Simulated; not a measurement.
**YAs: energies, forces and stress near the listed structure**

How do energy, forces, pressure and gap of YAs change under moves of single atoms, further strains and shifts, swapped elements, other functionals? Each case is one self-consistent run.

Computed with an electronic-structure code (DFT PBE, scalar-relativistic, plane waves, PAW, unless a step's input says otherwise).

1 further run of the same task is left out (set aside as unsound or not needed).

## Step 1: The starting structure

The structure is cubic, space group Fm-3m (No. 225). The conventional cell has a = 5.786 Å, b = 5.786 Å, c = 5.786 Å, α = 90.00°, β = 90.00°, γ = 90.00°. Around Y (site symmetry m-3m) lie 6 As at 2.89 Å. As (site symmetry m-3m) has 6 Y at 2.89 Å as nearest neighbours.

Structure file:

```xyz
2
Lattice="0.0000 2.8930 2.8930 2.8930 0.0000 2.8930 2.8930 2.8930 0.0000" Properties=species:S:1:pos:R:3 pbc="T T T"
Y     0.0000    0.0000    0.0000
As    2.8930    2.8930    2.8930
```

The structure comes from the Crystallography Open Database.

## Step 2: A single atom displaced

Against the listed cell: atom 2 (As) moved by 0.15 Å.

The input, input.yaml:

```yaml
crystal:
  lattice:
    - [0.0, 2.893, 2.893]
    - [2.893, 0.0, 2.893]
    - [2.893, 2.893, 0.0]
  atoms:
    - { symbol: "Y", position: [0.0, 0.0, 0.0] }
    - { symbol: As, position: [0.5203283788, 0.4558002074, 0.5162080885] }
basis:
  ecutwfc: 420
kpoints:
  mp_grid: { grid: [12, 12, 12] }
hamiltonian:
  xc: pbe
scf:
  occupations: { method: gaussian, width: 0.1 }
output:
  forces: true
  stress: true
  eigenvalues: true
```

Command:

```
> dft run input.yaml --threads 1 --pin off --max-ram 1331MiB --backend cpu --events-out ev --progress --plain --runs-dir out
```

What it wrote, cut to the lines that bear on the results:

```text
Warning: RAYON_NUM_THREADS=1 ignored (pool sized by the plan → 1); use --threads N
[...]
Pseudopotentials: kind: paw
Pseudopotential: Y, paw, valence charge 11, recommended cutoff 420 eV (normal), Y.paw
Pseudopotential: As, paw, valence charge 15, recommended cutoff 420 eV (normal), As.paw
Functional definition: PBE
[...]
Crystal: 2 atoms, lattice volume = 48.426 Å³
Basis set: ecut = 420 eV, 941 PW (Γ), exchange–correlation on 60×60×60 points (8 copies of the dense FFT grid, shifted against one another)
Bands: 17, of which v1, the nominal top of the filled ones, is band 13 counted from 1 (12 counted from 0)
Symmetry: 1 space group operations
Space group: P1 (ITA 1), of the structure as read, at distance tolerance 3.6e-5 Å
k-points: 868 of 1728 (time reversal used)
[...]
SCF iter   1: F=—  HF=-8707.884809 eV  |F-HF|=—  |Δ(HF+E_count)|=         —  Δρ=6.88e-4  dr2=2.99e-4  ethr=1.77e-3  ⟨swp⟩=5.9  Hψ=69487  notcnv=0
[...]
SCF iter   6: F=-8707.884226 eV  HF=-8707.884226 eV  |F-HF|=9.09e-12  |Δ(HF+E_count)|=   1.37e-8  Δρ=3.69e-6  dr2=7.00e-9  ethr=3.85e-10  ⟨swp⟩=4.0  Hψ=46949  notcnv=0
[...]
SCF converged after 6 iterations
Free energy (F): -8707.884226 eV
[...]
E sigma→0 (E₀):  -8707.883717 eV
Entropy (-TS):   -0.001017 eV (-0.509 meV/atom)
Fermi energy:    10.786925 eV
[...]
--- Forces (eV/Å), atoms counted from 1 ---
  atom   1  Y     -0.39836853     0.53210665    -0.33648992
  atom   2  As     0.39836945    -0.53210461     0.33649154
[...]
--- Stress (GPa, compression-positive) ---
        2.167278       0.331015      -0.216212
        0.331015       2.639224       0.282570
       -0.216212       0.282570       1.985360
  P = ⅓ Tr σ = 2.2640 GPa (22.640 kbar)
--- Band table (eV; the first three rows and the last of 868) ---
  k-point 0: bands = ["-31.6247", "-23.6736", "-23.6735", "-23.6607", "-23.6574", "-23.6570", "-11.5775", "-11.5758", "-11.5751", "-0.2594", "10.9678", "11.0241", "11.0385", "12.1641", "12.2394", "12.4518", "13.0264"]
[...]
```

It took 53 s on 1 thread of an Arm CPU, shared host; peak memory 0.92 GiB.

## Step 3: A change within a subgroup

The change: strain xx, yy, zz, yz, xz, xy = -0.7, +2.3, -0.7, +0.7, +0.9, -0.7 %; atoms moved by 0.06 Å root mean square, at most 0.06 Å.

The input, input.yaml:

```yaml
crystal:
  lattice:
    - [0.00650925, 2.97926926, 2.89247926]
    - [2.89898851, 0.0, 2.89898851]
    - [2.85110936, 2.93789936, 0.04787915]
  atoms:
    - { symbol: "Y", position: [0.0, 0.0146651942, 0.0] }
    - { symbol: As, position: [0.5, 0.4853348058, 0.5] }
basis:
  ecutwfc: 420
kpoints:
  mp_grid: { grid: [12, 12, 12] }
hamiltonian:
  xc: pbe
scf:
  occupations: { method: gaussian, width: 0.1 }
output:
  forces: true
  stress: true
  eigenvalues: true
```

Command:

```
> dft run input.yaml --threads 1 --pin off --max-ram 1331MiB --backend cpu --events-out ev --progress --plain --runs-dir out
```

What it wrote, cut to the lines that bear on the results:

```text
Warning: RAYON_NUM_THREADS=1 ignored (pool sized by the plan → 1); use --threads N
[...]
[... 4 set-up lines as earlier in the session ...]
[...]
Crystal: 2 atoms, lattice volume = 48.791 Å³
Basis set: ecut = 420 eV, 943 PW (Γ), exchange–correlation on 60×60×60 points (8 copies of the dense FFT grid, shifted against one another)
Bands: 17, of which v1, the nominal top of the filled ones, is band 13 counted from 1 (12 counted from 0)
Symmetry: 2 space group operations
Space group: C2 (ITA 5), of the structure as read, at distance tolerance 3.7e-5 Å
k-points: 476 of 1728 (time reversal used)
[...]
SCF iter   1: F=—  HF=-8707.884276 eV  |F-HF|=—  |Δ(HF+E_count)|=         —  Δρ=6.89e-4  dr2=2.60e-4  ethr=1.77e-3  ⟨swp⟩=5.9  Hψ=38014  notcnv=0
[...]
SCF iter   6: F=-8707.883724 eV  HF=-8707.883724 eV  |F-HF|=7.80e-10  |Δ(HF+E_count)|=   2.23e-8  Δρ=4.17e-6  dr2=8.34e-9  ethr=3.85e-10  ⟨swp⟩=4.0  Hψ=25810  notcnv=0
[...]
SCF converged after 6 iterations
Free energy (F): -8707.883724 eV
[...]
E sigma→0 (E₀):  -8707.883158 eV
Entropy (-TS):   -0.001131 eV (-0.566 meV/atom)
Fermi energy:    10.684608 eV
[...]
--- Forces (eV/Å), atoms counted from 1 ---
  atom   1  Y     -0.48758363     0.00000000    -0.48758363
  atom   2  As     0.48757981    -0.00000000     0.48757981
[...]
--- Stress (GPa, compression-positive) ---
        3.391852       0.509148      -1.010194
        0.509148      -1.930241      -0.509148
       -1.010194      -0.509148       3.391852
  P = ⅓ Tr σ = 1.6178 GPa (16.178 kbar)
--- Band table (eV; the first three rows and the last of 476) ---
  k-point 0: bands = ["-31.7523", "-23.7769", "-23.7715", "-23.7624", "-23.7605", "-23.7555", "-11.7087", "-11.7003", "-11.6951", "-0.3353", "10.8771", "10.9104", "11.1074", "12.0333", "12.1881", "12.2156", "12.7148"]
[...]
```

Run time: 30 s. Hardware: 1 thread of an Arm CPU, shared host; peak memory 0.65 GiB.

## Step 4: Functional and cell changed: PBEsol

What differs from the listed cell: strain xx, yy, zz, yz, xz, xy = -3.6, -3.6, -3.6, +0.0, +0.0, +0.0 %.

The input, input.yaml:

```yaml
crystal:
  lattice:
    - [0.0, 2.79006706, 2.79006706]
    - [2.79006706, 0.0, 2.79006706]
    - [2.79006706, 2.79006706, 0.0]
  atoms:
    - { symbol: "Y", position: [0.0, 0.0, 0.0] }
    - { symbol: As, position: [0.5, 0.5, 0.5] }
basis:
  ecutwfc: 420
kpoints:
  mp_grid: { grid: [12, 12, 12] }
hamiltonian:
  xc: pbesol
scf:
  occupations: { method: gaussian, width: 0.1 }
output:
  forces: true
  stress: true
  eigenvalues: true
```

Command:

```
> dft run input.yaml --threads 1 --pin off --max-ram 1331MiB --backend cpu --events-out ev --progress --plain --runs-dir out
```

What it wrote, cut to the lines that bear on the results:

```text
Warning: RAYON_NUM_THREADS=1 ignored (pool sized by the plan → 1); use --threads N
[...]
[... 3 set-up lines as earlier in the session ...]
Functional definition: PBEsol
[...]
Crystal: 2 atoms, lattice volume = 43.438 Å³
Basis set: ecut = 420 eV, 869 PW (Γ), exchange–correlation on 54×54×54 points (8 copies of the dense FFT grid, shifted against one another)
Bands: 17, of which v1, the nominal top of the filled ones, is band 13 counted from 1 (12 counted from 0)
Symmetry: 48 space group operations
Space group: Fm-3m (ITA 225), of the structure as read, at distance tolerance 3.5e-5 Å
k-points: 72 of 1728
[...]
SCF iter   1: F=—  HF=-8611.180841 eV  |F-HF|=—  |Δ(HF+E_count)|=         —  Δρ=2.30e-3  dr2=2.43e-3  ethr=1.77e-3  ⟨swp⟩=5.7  Hψ=5802  notcnv=0
[...]
SCF iter   6: F=-8611.179242 eV  HF=-8611.179242 eV  |F-HF|=2.70e-8  |Δ(HF+E_count)|=   3.67e-7  Δρ=8.65e-6  dr2=3.84e-8  ethr=3.85e-10  ⟨swp⟩=4.6  Hψ=4723  notcnv=0
[...]
SCF converged after 6 iterations
Free energy (F): -8611.179242 eV
[...]
E sigma→0 (E₀):  -8611.178633 eV
Entropy (-TS):   -0.001219 eV (-0.610 meV/atom)
Fermi energy:    12.060737 eV
[...]
--- Forces (eV/Å), atoms counted from 1 ---
  atom   1  Y     -0.00000000    -0.00000000     0.00000000
  atom   2  As     0.00000000    -0.00000000     0.00000000
[...]
--- Stress (GPa, compression-positive) ---
        8.780808      -0.000000       0.000000
        0.000000       8.780808      -0.000000
       -0.000000       0.000000       8.780808
  P = ⅓ Tr σ = 8.7808 GPa (87.808 kbar)
--- Band table (eV; the first three rows and the last of 72) ---
  k-point 0: bands = ["-29.7079", "-22.3913", "-22.3913", "-22.3715", "-22.3715", "-22.3715", "-9.7117", "-9.7117", "-9.7117", "0.6956", "12.7571", "12.7571", "12.7571", "13.4458", "13.4458", "13.4458", "14.4065"]
[...]
```

Wall time 2.9 s (1 thread of an Arm CPU, shared host); peak memory 0.34 GiB.

## Step 5: Substitution of an element, cell strained: As → Sb, first probe

What differs from the listed cell: Sb takes all sites of As, and lengths are scaled by 1.039 as a first guess of the size; strain xx, yy, zz, yz, xz, xy = +1.6, +1.6, +1.6, +0.0, +0.0, +0.0 %.

The input, input.yaml:

```yaml
crystal:
  lattice:
    - [0.0, 3.0540962837, 3.0540962837]
    - [3.0540962837, 0.0, 3.0540962837]
    - [3.0540962837, 3.0540962837, 0.0]
  atoms:
    - { symbol: "Y", position: [0.0, 0.0, 0.0] }
    - { symbol: Sb, position: [0.5, 0.5, 0.5] }
basis:
  ecutwfc: 420
kpoints:
  mp_grid: { grid: [6, 6, 6] }
hamiltonian:
  xc: pbe
scf:
  occupations: { method: gaussian, width: 0.1 }
output:
  forces: true
  stress: true
  eigenvalues: true
```

Command:

```
> dft run input.yaml --threads 1 --pin off --max-ram 1331MiB --backend cpu --events-out ev --progress --plain --runs-dir out
```

What it wrote, cut to the lines that bear on the results:

```text
[...]
SCF converged after 6 iterations
Free energy (F): -10335.488810 eV
[...]
E sigma→0 (E₀):  -10335.486695 eV
Entropy (-TS):   -0.004230 eV (-2.115 meV/atom)
Fermi energy:    10.348970 eV
[...]
--- Forces (eV/Å), atoms counted from 1 ---
  atom   1  Y     -0.00000000     0.00000000    -0.00000000
  atom   2  Sb     0.00000000    -0.00000000    -0.00000000
[...]
--- Stress (GPa, compression-positive) ---
        3.127467       0.000000      -0.000000
        0.000000       3.127467      -0.000000
        0.000000       0.000000       3.127467
  P = ⅓ Tr σ = 3.1275 GPa (31.275 kbar)
--- Band table (eV; the first three rows and the last of 16) ---
  k-point 0: bands = ["-32.1876", "-17.4680", "-17.4680", "-17.4319", "-17.4319", "-17.4319", "-12.1665", "-12.1665", "-12.1665", "0.5473", "11.3431", "11.3431", "11.3431", "11.6421", "11.6421", "11.6421", "12.2854"]
[...]
```

Run time: 1.1 s. Hardware: 1 thread of an Arm CPU, shared host; peak memory 0.3 GiB.

## Step 6: One element swapped, cell strained: As → Sb

input.yaml, as its differences from that of step 5:

```diff
@@ -11,3 +11,3 @@
 kpoints:
-  mp_grid: { grid: [6, 6, 6] }
+  mp_grid: { grid: [12, 12, 12] }
 hamiltonian:
```

Command:

```
> dft run input.yaml --threads 1 --pin off --max-ram 1331MiB --backend cpu --events-out ev --progress --plain --runs-dir out
```

What it wrote, cut to the lines that bear on the results:

```text
Warning: RAYON_NUM_THREADS=1 ignored (pool sized by the plan → 1); use --threads N
[...]
[... 2 set-up lines as earlier in the session ...]
Pseudopotential: Sb, paw, valence charge 15, recommended cutoff 420 eV (normal), Sb.paw
[... 1 set-up line as earlier in the session ...]
[...]
Crystal: 2 atoms, lattice volume = 56.974 Å³
Basis set: ecut = 420 eV, 1139 PW (Γ), exchange–correlation on 60×60×60 points (8 copies of the dense FFT grid, shifted against one another)
Bands: 17, of which v1, the nominal top of the filled ones, is band 13 counted from 1 (12 counted from 0)
[... 1 set-up line as earlier in the session ...]
Space group: Fm-3m (ITA 225), of the structure as read, at distance tolerance 3.8e-5 Å
k-points: 72 of 1728
[...]
SCF iter   1: F=—  HF=-10335.496591 eV  |F-HF|=—  |Δ(HF+E_count)|=         —  Δρ=1.06e-3  dr2=8.48e-4  ethr=1.77e-3  ⟨swp⟩=6.0  Hψ=6086  notcnv=0
[...]
SCF iter   6: F=-10335.495620 eV  HF=-10335.495620 eV  |F-HF|=7.34e-9  |Δ(HF+E_count)|=   6.27e-8  Δρ=4.69e-6  dr2=7.44e-9  ethr=3.85e-10  ⟨swp⟩=4.9  Hψ=4408  notcnv=0
[...]
SCF converged after 6 iterations
Free energy (F): -10335.495620 eV
[...]
E sigma→0 (E₀):  -10335.494969 eV
Entropy (-TS):   -0.001303 eV (-0.651 meV/atom)
Fermi energy:    10.554327 eV
[...]
--- Forces (eV/Å), atoms counted from 1 ---
  atom   1  Y     -0.00000000     0.00000000    -0.00000000
  atom   2  Sb     0.00000000    -0.00000000    -0.00000000
[...]
--- Stress (GPa, compression-positive) ---
        3.096749      -0.000000      -0.000000
        0.000000       3.096749      -0.000000
       -0.000000      -0.000000       3.096749
  P = ⅓ Tr σ = 3.0967 GPa (30.967 kbar)
--- Band table (eV; the first three rows and the last of 72) ---
  k-point 0: bands = ["-32.1887", "-17.4716", "-17.4716", "-17.4354", "-17.4354", "-17.4354", "-12.1675", "-12.1675", "-12.1675", "0.5458", "11.3416", "11.3416", "11.3416", "11.6415", "11.6415", "11.6415", "12.2848"]
[...]
```

It took 3.3 s on 1 thread of an Arm CPU, shared host; peak memory 0.35 GiB.

## Step 7: One atom moved

The change: atom 2 (As) moved by 0.09 Å.

The input, input.yaml:

```yaml
crystal:
  lattice:
    - [0.0, 2.893, 2.893]
    - [2.893, 0.0, 2.893]
    - [2.893, 2.893, 0.0]
  atoms:
    - { symbol: "Y", position: [0.0, 0.0, 0.0] }
    - { symbol: As, position: [0.5160231594, 0.4941496716, 0.4772364328] }
basis:
  ecutwfc: 420
kpoints:
  mp_grid: { grid: [12, 12, 12] }
hamiltonian:
  xc: pbe
scf:
  occupations: { method: gaussian, width: 0.1 }
output:
  forces: true
  stress: true
  eigenvalues: true
```

Command:

```
> dft run input.yaml --threads 1 --pin off --max-ram 1331MiB --backend cpu --events-out ev --progress --plain --runs-dir out
```

What it wrote, cut to the lines that bear on the results:

```text
Warning: RAYON_NUM_THREADS=1 ignored (pool sized by the plan → 1); use --threads N
[...]
[... 4 set-up lines as earlier in the session ...]
[...]
Crystal: 2 atoms, lattice volume = 48.426 Å³
Basis set: ecut = 420 eV, 941 PW (Γ), exchange–correlation on 60×60×60 points (8 copies of the dense FFT grid, shifted against one another)
Bands: 17, of which v1, the nominal top of the filled ones, is band 13 counted from 1 (12 counted from 0)
[... 2 set-up lines as earlier in the session ...]
k-points: 868 of 1728 (time reversal used)
[...]
SCF iter   1: F=—  HF=-8707.920655 eV  |F-HF|=—  |Δ(HF+E_count)|=         —  Δρ=6.16e-4  dr2=2.11e-4  ethr=1.77e-3  ⟨swp⟩=5.9  Hψ=69032  notcnv=0
[...]
SCF iter   6: F=-8707.920101 eV  HF=-8707.920101 eV  |F-HF|=5.29e-10  |Δ(HF+E_count)|=   1.88e-8  Δρ=2.83e-6  dr2=3.12e-9  ethr=3.85e-10  ⟨swp⟩=4.0  Hψ=44584  notcnv=0
[...]
SCF converged after 6 iterations
Free energy (F): -8707.920101 eV
[...]
E sigma→0 (E₀):  -8707.919363 eV
Entropy (-TS):   -0.001477 eV (-0.739 meV/atom)
Fermi energy:    10.775187 eV
[...]
--- Forces (eV/Å), atoms counted from 1 ---
  atom   1  Y     -0.42520279    -0.09716455     0.14702449
  atom   2  As     0.42519663     0.09716411    -0.14702368
[...]
--- Stress (GPa, compression-positive) ---
        2.256413      -0.065538       0.098725
       -0.065538       1.606565       0.023615
        0.098725       0.023615       1.655393
  P = ⅓ Tr σ = 1.8395 GPa (18.395 kbar)
--- Band table (eV; the first three rows and the last of 868) ---
  k-point 0: bands = ["-31.6282", "-23.6785", "-23.6782", "-23.6641", "-23.6634", "-23.6630", "-11.5786", "-11.5764", "-11.5762", "-0.2623", "11.1220", "11.1367", "11.1490", "12.1336", "12.2152", "12.2444", "12.9131"]
[...]
```

It took 54 s on 1 thread of an Arm CPU, shared host; peak memory 0.92 GiB.

## Step 8: Functional and cell changed: r2SCAN

What differs from the listed cell: strain xx, yy, zz, yz, xz, xy = +0.7, +0.7, +0.7, +0.0, +0.0, +0.0 %.

The input, input.yaml:

```yaml
crystal:
  lattice:
    - [0.0, 2.9141189, 2.9141189]
    - [2.9141189, 0.0, 2.9141189]
    - [2.9141189, 2.9141189, 0.0]
  atoms:
    - { symbol: "Y", position: [0.0, 0.0, 0.0] }
    - { symbol: As, position: [0.5, 0.5, 0.5] }
basis:
  ecutwfc: 500
kpoints:
  mp_grid: { grid: [12, 12, 12] }
hamiltonian:
  xc: r2scan
scf:
  occupations: { method: gaussian, width: 0.1 }
output:
  forces: true
  stress: true
  eigenvalues: true
```

Command:

```
> dft run input.yaml --threads 1 --pin off --max-ram 1331MiB --backend cpu --events-out ev --progress --plain --runs-dir out
```

What it wrote, cut to the lines that bear on the results:

```text
Warning: RAYON_NUM_THREADS=1 ignored (pool sized by the plan → 1); use --threads N
[...]
[... 1 set-up line as earlier in the session ...]
Pseudopotential: Y, paw, valence charge 11, recommended cutoff 500 eV (meta_gga), Y.paw
Pseudopotential: As, paw, valence charge 15, recommended cutoff 500 eV (meta_gga), As.paw
Functional definition: r2SCAN
[...]
Crystal: 2 atoms, lattice volume = 49.494 Å³
Basis set: ecut = 500 eV, 1243 PW (Γ), exchange–correlation on 128×128×128 points (64 copies of the dense FFT grid, shifted against one another)
Bands: 17, of which v1, the nominal top of the filled ones, is band 13 counted from 1 (12 counted from 0)
[... 1 set-up line as earlier in the session ...]
Space group: Fm-3m (ITA 225), of the structure as read, at distance tolerance 3.7e-5 Å
k-points: 72 of 1728
[...]
SCF iter   1: F=—  HF=-8727.941736 eV  |F-HF|=—  |Δ(HF+E_count)|=         —  Δρ=7.88e-3  dr2=6.76e-2  dr2_τ=9.54e-3  ethr=1.77e-3  ⟨swp⟩=5.8  Hψ=5593  notcnv=0
[...]
SCF iter   7: F=-8727.960113 eV  HF=-8727.960113 eV  |F-HF|=1.57e-8  |Δ(HF+E_count)|=   7.56e-8  Δρ=6.81e-6  dr2=4.05e-8  dr2_τ=4.24e-10  ethr=3.85e-10  ⟨swp⟩=3.0  Hψ=4212  notcnv=0
[...]
SCF converged after 7 iterations
Free energy (F): -8727.960113 eV
[...]
E sigma→0 (E₀):  -8727.959772 eV
Entropy (-TS):   -0.000682 eV (-0.341 meV/atom)
Fermi energy:    10.460157 eV
[...]
--- Forces (eV/Å), atoms counted from 1 ---
  atom   1  Y     -0.00000000     0.00000000     0.00000000
  atom   2  As     0.00000000     0.00000000    -0.00000000
[...]
--- Stress (GPa, compression-positive) ---
       -0.136603       0.000000       0.000000
       -0.000000      -0.136603       0.000000
        0.000000      -0.000000      -0.136603
  P = ⅓ Tr σ = -0.1366 GPa (-1.366 kbar)
--- Band table (eV; the first three rows and the last of 72) ---
  k-point 0: bands = ["-33.6197", "-24.5904", "-24.5904", "-24.5753", "-24.5753", "-24.5753", "-12.8868", "-12.8868", "-12.8868", "-0.9942", "10.7740", "10.7740", "10.7740", "12.0604", "12.0604", "12.0604", "12.7384"]
[...]
```

Wall time 8.3 s (1 thread of an Arm CPU, shared host); peak memory 0.5 GiB.

## Step 9: Results

```
step                                         case  energy (meV/atom)  pressure (GPa)  largest force (eV/Å)  gap on the mesh (eV)
   2                      a single atom displaced               +0.0             2.3                  0.75                  0.00
   3                   a change within a subgroup               +0.3             1.6                  0.69                  0.00
   4          functional and cell changed: PBEsol                n/a             8.8                  0.00                  0.00
   6  one element swapped, cell strained: As → Sb                n/a             3.1                  0.00                  0.00
   7                               one atom moved              -17.8             1.8                  0.46                  0.00
   8          functional and cell changed: r2SCAN                n/a            -0.1                  0.00                  0.00
```

Energies are counted from step 2, with the smearing taken to zero. Other atoms or functionals have another zero of energy (n/a). A gap of 0.00 means none on the mesh at this level.

Among the distorted cells of the listed formula and level the largest force, 0.75 eV/Å, comes in step 2, shared by 2 atoms. The distorted cells of the listed formula and level show no gap on the mesh. The runs treat Sb without spin-orbit coupling.
